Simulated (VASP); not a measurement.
# HfS2 (P-3m1) in VASP: further runs, part 2 of 2

VASP 6.6.1. Earlier steps stand in the parts before.

### 4 Band structure, PBE

File POSCAR:

```
HfS2
1.0
    3.6396641800      0.0000000000      0.0000000000
   -1.8198320900      3.1520416411      0.0000000000
    0.0000000000      0.0000000000      6.0555624700
Hf S
1 2
Direct
    0.0000000000      0.0000000000      0.0000000000
    0.3333333333      0.6666666667      0.2360479500
    0.6666666667      0.3333333333      0.7639520500
```

File INCAR.step1:

```
SYSTEM = HfS2
PREC = Accurate
ENCUT = 520
EDIFF = 1E-6
ISMEAR = -1
SIGMA = 0.05
LREAL = .FALSE.
LASPH = .TRUE.
NELM = 60
ALGO = Fast
ISIF = 2
LWAVE = .FALSE.
LCHARG = .TRUE.
LMAXMIX = 4
GGA = PE
NBANDS = 18
```

File KPOINTS.step1:

```
Automatic mesh
0
G
  8 8 5
  0 0 0
```

File INCAR.step2:

```
SYSTEM = HfS2
PREC = Accurate
ENCUT = 520
EDIFF = 1E-6
ISMEAR = 0
SIGMA = 0.05
LREAL = .FALSE.
LASPH = .TRUE.
NELM = 60
ALGO = Fast
ISIF = 2
LWAVE = .FALSE.
LCHARG = .FALSE.
LMAXMIX = 4
GGA = PE
NBANDS = 18
ICHARG = 11
```

File KPOINTS.step2:

```
path GMKGALHA,LM,KH
10
line-mode
reciprocal
 0.0000000000  0.0000000000  0.0000000000  G
 0.5000000000  0.0000000000  0.0000000000  M

 0.5000000000  0.0000000000  0.0000000000  M
 0.3333333333  0.3333333333  0.0000000000  K

 0.3333333333  0.3333333333  0.0000000000  K
 0.0000000000  0.0000000000  0.0000000000  G

 0.0000000000  0.0000000000  0.0000000000  G
 0.0000000000  0.0000000000  0.5000000000  A

 0.0000000000  0.0000000000  0.5000000000  A
 0.5000000000  0.0000000000  0.5000000000  L

 0.5000000000  0.0000000000  0.5000000000  L
 0.3333333333  0.3333333333  0.5000000000  H

 0.3333333333  0.3333333333  0.5000000000  H
 0.0000000000  0.0000000000  0.5000000000  A

 0.5000000000  0.0000000000  0.5000000000  L
 0.5000000000  0.0000000000  0.0000000000  M

 0.3333333333  0.3333333333  0.0000000000  K
 0.3333333333  0.3333333333  0.5000000000  H
```

Potentials or basis: VASP PAW PBE potentials, release 54 (Hf_pv, S).

Run with:

```bash
cat potpaw_PBE.54/Hf_pv/POTCAR potpaw_PBE.54/S/POTCAR > POTCAR
cp INCAR.step1 INCAR
cp KPOINTS.step1 KPOINTS
mpirun -np 1 vasp_std > vasp.out
cp INCAR.step2 INCAR
cp KPOINTS.step2 KPOINTS
mpirun -np 1 vasp_std > vasp.out
```

It took 66 s on 1 thread of Intel Xeon Platinum 8488C (Sapphire Rapids), shared host; peak memory 0.25 GiB.

The run converged. Its results:

- Band gap on the k mesh: 1.22 eV, indirect (least direct gap 1.93 eV)
- Band gap along the path: 1.20 eV, indirect (least direct gap 1.99 eV)

Levels at the corners of the path, in eV from the valence-band top:
```csv
point,band 8,band 9,band 10,band 11,band 12,band 13,band 14,band 15
Γ,-2.73,-0.06,-0.04,-0.04,2.04,2.04,2.71,5.55
M,-2.42,-2.38,-1.74,-1.23,1.34,4.08,4.09,6.39
M,-2.42,-2.38,-1.74,-1.23,1.34,4.08,4.09,6.39
K,-3.43,-2.02,-2.02,-1.60,2.64,3.76,3.76,5.75
K,-3.43,-2.02,-2.02,-1.60,2.64,3.76,3.76,5.75
Γ,-2.73,-0.06,-0.04,-0.04,2.04,2.04,2.71,5.55
Γ,-2.73,-0.06,-0.04,-0.04,2.04,2.04,2.71,5.55
A,-2.71,-1.59,-0.12,-0.12,2.01,2.01,2.96,5.91
A,-2.71,-1.59,-0.12,-0.12,2.01,2.01,2.96,5.91
L,-2.53,-2.26,-1.05,-0.90,1.20,4.06,4.12,5.89
L,-2.53,-2.26,-1.05,-0.90,1.20,4.06,4.12,5.89
H,-3.57,-2.01,-1.75,-1.75,2.80,3.47,3.47,6.25
H,-3.57,-2.01,-1.75,-1.75,2.80,3.47,3.47,6.25
A,-2.71,-1.59,-0.12,-0.12,2.01,2.01,2.96,5.91
L,-2.53,-2.26,-1.05,-0.90,1.20,4.06,4.12,5.89
M,-2.42,-2.38,-1.74,-1.23,1.34,4.08,4.09,6.39
K,-3.43,-2.02,-2.02,-1.60,2.64,3.76,3.76,5.75
H,-3.57,-2.01,-1.75,-1.75,2.80,3.47,3.47,6.25
```

Caveat: the log is that of the step along the path at fixed density, whose energy, stress, charges and moments have no meaning; spin-orbit coupling is left out, which moves the levels of the heavy elements; this functional lacks dispersion, which binds the layers, so the pressure and a relaxed spacing across them are unreliable.

### 5 Band structure, PBE

File INCAR:

```
SYSTEM = HfS2
PREC = Accurate ; ENCUT = 500
EDIFF = 1E-6 ; ISMEAR = -1
SIGMA = 0.05 ; LREAL = .False.
LASPH = .True. ; NELM = 80
ALGO = Normal ; ISIF = 2
LWAVE = .False. ; LCHARG = .False.
LMAXMIX = 4 ; GGA = PE
```

File KPOINTS:

```
regular mesh
0
Gamma
  8 8 5
  0 0 0
```

POSCAR is that of step 4.

File KPOINTS_OPT:

```
path GMKGALHA,LM,KH
10
line-mode
reciprocal
 0.0000000000  0.0000000000  0.0000000000  G
 0.5000000000  0.0000000000  0.0000000000  M

 0.5000000000  0.0000000000  0.0000000000  M
 0.3333333333  0.3333333333  0.0000000000  K

 0.3333333333  0.3333333333  0.0000000000  K
 0.0000000000  0.0000000000  0.0000000000  G

 0.0000000000  0.0000000000  0.0000000000  G
 0.0000000000  0.0000000000  0.5000000000  A

 0.0000000000  0.0000000000  0.5000000000  A
 0.5000000000  0.0000000000  0.5000000000  L

 0.5000000000  0.0000000000  0.5000000000  L
 0.3333333333  0.3333333333  0.5000000000  H

 0.3333333333  0.3333333333  0.5000000000  H
 0.0000000000  0.0000000000  0.5000000000  A

 0.5000000000  0.0000000000  0.5000000000  L
 0.5000000000  0.0000000000  0.0000000000  M

 0.3333333333  0.3333333333  0.0000000000  K
 0.3333333333  0.3333333333  0.5000000000  H
```

Potentials or basis: VASP PAW PBE potentials, release 54 (Hf, S).

Run with:

```bash
cat potpaw_PBE.54/Hf/POTCAR potpaw_PBE.54/S/POTCAR > POTCAR
mpirun -np 1 vasp_std > vasp.out
```

It took 35 s on 1 thread of Intel Xeon Platinum 8488C (Sapphire Rapids), shared host; peak memory 0.2 GiB.

Results (log left out):

- Free energy: -22.9427 eV
- Pressure: 0.9 GPa
- Largest force: 0.116 eV/Å
- Band gap on the k mesh: 1.20 eV, indirect (least direct gap 1.91 eV)
- Band gap along the path: 1.18 eV, indirect (least direct gap 1.97 eV)

Forces on the atoms (eV/Å):
```
Hf   0.000  0.000  0.000
S    0.000  0.000  0.116
S    0.000  0.000 -0.116
```

Stress tensor (GPa, compression positive):
```
0.51 0.00 0.00
0.00 0.51 0.00
0.00 0.00 1.72
```

Levels at the corners of the path, in eV from the valence-band top:
| point | band 6 | band 7 | band 8 | band 9 | band 10 | band 11 |
| --- | --- | --- | --- | --- | --- | --- |
| Γ | -0.06 | -0.04 | -0.04 | 2.01 | 2.01 | 2.68 |
| M | -2.38 | -1.74 | -1.23 | 1.32 | 4.03 | 4.05 |
| M | -2.38 | -1.74 | -1.23 | 1.32 | 4.03 | 4.05 |
| K | -2.02 | -2.02 | -1.61 | 2.61 | 3.73 | 3.73 |
| K | -2.02 | -2.02 | -1.61 | 2.61 | 3.73 | 3.73 |
| Γ | -0.06 | -0.04 | -0.04 | 2.01 | 2.01 | 2.68 |
| Γ | -0.06 | -0.04 | -0.04 | 2.01 | 2.01 | 2.68 |
| A | -1.59 | -0.13 | -0.13 | 1.98 | 1.98 | 2.93 |
| A | -1.59 | -0.13 | -0.13 | 1.98 | 1.98 | 2.93 |
| L | -2.26 | -1.06 | -0.90 | 1.18 | 4.02 | 4.08 |
| L | -2.26 | -1.06 | -0.90 | 1.18 | 4.02 | 4.08 |
| H | -2.01 | -1.76 | -1.76 | 2.76 | 3.44 | 3.44 |
| H | -2.01 | -1.76 | -1.76 | 2.76 | 3.44 | 3.44 |
| A | -1.59 | -0.13 | -0.13 | 1.98 | 1.98 | 2.93 |
| L | -2.26 | -1.06 | -0.90 | 1.18 | 4.02 | 4.08 |
| M | -2.38 | -1.74 | -1.23 | 1.32 | 4.03 | 4.05 |
| K | -2.02 | -2.02 | -1.61 | 2.61 | 3.73 | 3.73 |
| H | -2.01 | -1.76 | -1.76 | 2.76 | 3.44 | 3.44 |

Caveat: spin-orbit coupling is left out, which moves the levels of the heavy elements; this functional lacks dispersion, which binds the layers, so the pressure and a relaxed spacing across them are unreliable.

### 6 For comparison

An earlier run on the cell as given: functional PBEsol; potentials or basis VASP PAW PBE potentials, release 64 (Hf_pv, S); cutoff 520 eV; k mesh 8 × 8 × 5; occupations fermi-dirac, width 0.05 eV; no spin polarisation.

* Pressure: -1.9 GPa
* Largest force: 0.067 eV/Å
* Band gap on the k mesh: 1.13 eV, indirect (least direct gap 1.85 eV)

### 7 The runs side by side

```csv
task,level,potentials or basis,cutoff (eV),ladder,gap on the mesh (eV),pressure (GPa),largest force (eV/Å)
band structure,AM05,"VASP PAW PBE potentials, release 64 (Hf_pv, S)",520,-,1.15,-1.7,0.14
band structure,PBE,"VASP PAW PBE potentials, release 64 (Hf_pv, S_h)",900,-,1.22,1.4,0.15
band structure,PBE,"VASP PAW PBE potentials, release 54 (Hf_pv, S)",520,-,1.22,-,-
band structure,PBE,"VASP PAW PBE potentials, release 54 (Hf, S)",500,-,1.20,0.9,0.12
single point,PBEsol,"VASP PAW PBE potentials, release 64 (Hf_pv, S)",520,free,1.13,-1.9,0.07
```

Alike in all rows: no spin polarisation; cell as given; k mesh 8 × 8 × 5; smearing fermi-dirac 0.05 eV.

Caveats: spin-orbit coupling is left out, which moves the levels of the heavy elements; this functional lacks dispersion, which binds the layers, so the pressure and a relaxed spacing across them are unreliable; the PAW data sets were made with another functional, which shifts forces and pressure a little (some runs); an odd mesh through Γ misses points on the zone boundary, where band edges often lie (some runs).

Absolute energies hang on the potentials; compare differences alone.

### 8 How close it comes

Step 2. A measured gap of HfS2 is 1.96 eV (indirect; quoted in “Stress-Tuned Optical Transitions in Layered 1T-MX2 (M=Hf, Zr, Sn; X=S, Se) Crystals”, 2022, pmc:9565717); the calculated 1.13 eV misses it by -0.83 eV. Spin-orbit coupling on Hf is left out. The value is that of AM05, without temperature or zero-point motion. Semilocal functionals fall short of measured gaps as a rule. The cell is a database's relaxed one, not the measured one, which moves gaps too.

Step 3. Measured gap of HfS2: 1.96 eV (indirect; quoted in “Stress-Tuned Optical Transitions in Layered 1T-MX2 (M= Hf, Zr, Sn; X= S, Se) Crystals”, 2022, arxiv:2210.12074). This calculation gives 1.19 eV (-0.77 eV). Spin-orbit coupling on Hf is left out. The value is that of PBE, without temperature or zero-point motion. Semilocal functionals fall short of measured gaps as a rule. The cell is a database's relaxed one, not the measured one, which moves gaps too.

Step 4. A measured gap of HfS2 is 1.96 eV (indirect; quoted in “Stress-Tuned Optical Transitions in Layered 1T-MX2 (M= Hf, Zr, Sn; X= S, Se) Crystals”, 2022, arxiv:2210.12074); the calculated 1.20 eV misses it by -0.76 eV. Spin-orbit coupling on Hf is left out. The value is that of PBE, without temperature or zero-point motion. Semilocal functionals fall short of measured gaps as a rule. The cell is a database's relaxed one, not the measured one, which moves gaps too.

Step 5. Against the measured gap of HfS2, 1.96 eV (indirect; quoted in “Stress-Tuned Optical Transitions in Layered 1T-MX2 (M=Hf, Zr, Sn; X=S, Se) Crystals”, 2022, pmc:9565717), the calculated 1.18 eV is off by -0.78 eV. Spin-orbit coupling on Hf is left out. The value is that of PBE, without temperature or zero-point motion. Semilocal functionals fall short of measured gaps as a rule. The cell is a database's relaxed one, not the measured one, which moves gaps too.
